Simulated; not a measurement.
## LaCu2 under compression and expansion

```
La Cu
1.0
     4.34600    0.00000    0.00000
    -2.17300    3.76375    0.00000
     0.00000    0.00000    3.80700
La Cu
1 2
Direct
  0.00000 0.00000 0.00000
  0.33333 0.66667 0.50000
  0.66667 0.33333 0.50000
```

The geometry is COD entry 2310318, unchecked; take it as a test cell.

No spin–orbit coupling, which matters for the heavy atoms here.

Methods: DFT, LDA, all-electron LAPW, scalar-relativistic; DFT, LDA, PAW with the program's default frozen-core files, scalar-relativistic.

For LAPW: a Γ-centred 11×11×11 k mesh, Fermi–Dirac smearing of 0.05 eV, basis error target 1 meV/atom, no spin polarisation. PAW takes a cutoff of 420 eV at this cell (files made with PBE, cores remade for this functional). The runs share mesh, smearing and spin set-up. Plane-wave (PAW) pressures include the program's estimate of the Pulay term.

The cell above is scaled evenly, with fractional coordinates and shape held.

```json
{"V/V(cell)": "0.9400", "V (Å³/atom)": "19.512", "P, LAPW (GPa)": "-1.84", "P, PAW (GPa)": "-1.85", "free energy over the lowest listed, PAW (meV/atom)": "0.0"}
{"V/V(cell)": "0.9600", "V (Å³/atom)": "19.927", "P, LAPW (GPa)": "-3.43", "P, PAW (GPa)": "-3.44", "free energy over the lowest listed, PAW (meV/atom)": "6.9"}
{"V/V(cell)": "0.9800", "V (Å³/atom)": "20.342", "P, LAPW (GPa)": "-4.85", "P, PAW (GPa)": "-4.86", "free energy over the lowest listed, PAW (meV/atom)": "17.7"}
{"V/V(cell)": "0.9900", "V (Å³/atom)": "20.550", "P, LAPW (GPa)": "-5.50", "P, PAW (GPa)": "-5.51", "free energy over the lowest listed, PAW (meV/atom)": "24.4"}
{"V/V(cell)": "1.0000", "V (Å³/atom)": "20.757", "P, LAPW (GPa)": "-6.11", "P, PAW (GPa)": "-6.12", "free energy over the lowest listed, PAW (meV/atom)": "32.0"}
{"V/V(cell)": "1.0100", "V (Å³/atom)": "20.965", "P, LAPW (GPa)": "-6.69", "P, PAW (GPa)": "-6.70", "free energy over the lowest listed, PAW (meV/atom)": "40.3"}
{"V/V(cell)": "1.0200", "V (Å³/atom)": "21.173", "P, LAPW (GPa)": "-7.24", "P, PAW (GPa)": "-7.25", "free energy over the lowest listed, PAW (meV/atom)": "49.3"}
{"V/V(cell)": "1.0400", "V (Å³/atom)": "21.588", "P, LAPW (GPa)": "-8.25", "P, PAW (GPa)": "-8.26", "free energy over the lowest listed, PAW (meV/atom)": "69.4"}
{"V/V(cell)": "1.0600", "V (Å³/atom)": "22.003", "P, LAPW (GPa)": "-9.14", "P, PAW (GPa)": "-9.15", "free energy over the lowest listed, PAW (meV/atom)": "92.0"}
```

Run times: 18 timed runs behind this (inputs of 3 atoms) needed 6.2 s to 1.9 min of wall time each (median 34 s), on one thread of Arm Neoverse V1 or Intel Xeon 6975P-C (Granite Rapids). Launch command: `dft run input.yaml --threads 1 --pin off --max-ram 4096MiB --backend cpu --events-out ev --progress --plain --runs-dir out`. The hosts were shared with other jobs. The program was a development build.
